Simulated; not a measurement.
# TiAs: the effect of Hubbard term

The system is TiAs.

```xyz
4
Lattice="3.6802 0.0000 0.0000 -1.8401 3.1871 0.0000 0.0000 0.0000 6.0237" Properties=species:S:1:pos:R:3 pbc="T T T"
As    0.0000    2.1248    1.5059
As    1.8401    1.0624    4.5178
Ti    0.0000    0.0000    0.0000
Ti    0.0000    0.0000    3.0118
```

The cell is a database's computed one.

Alike in all runs:

```yaml
Program: an electronic-structure code
Task: density of states
Functional: PBEsol
Potentials_or_basis: all-electron LAPW, scalar-relativistic
Cutoff: 244 eV (chosen from the basis error)
Basis_error_allowed: 0.002 eV/atom
k_mesh: 8 × 8 × 5
Occupations: fermi-dirac, width 0.05 eV
Spin: no spin polarisation
```

Question: One run gave: pressure 11.3 GPa. Which Hubbard term did it use?
A. none
B. Ti d U = 4 eV
C. Ti d U = 2 eV
D. Ti d U = 6 eV
E. Ti d U = 8 eV

Answer: E.

| Hubbard term | pressure (GPa) |
| --- | --- |
| none | -3.5 |
| Ti d U = 2 eV | -1.6 |
| Ti d U = 4 eV | 1.5 |
| Ti d U = 6 eV | 6.3 |
| Ti d U = 8 eV | 11.3 |

Caveats: U is the effective U less J, on atomic orbitals that reach past the spheres (some runs); U without spin polarisation on a metal has little footing (some runs); the U is typed as a test and isn't derived for this compound (some runs).

Cost: 5 timed runs behind this (inputs of 4 atoms) took 13 to 19 s of wall time each (median 16 s), on 2 threads of Arm Neoverse V1. Launch command: `dft run input.yaml --threads 2 --pin off --max-ram 8192MiB --backend cpu --events-out ev --progress --plain --runs-dir out`. The hosts were shared, so the times are rough. The program was a development build.
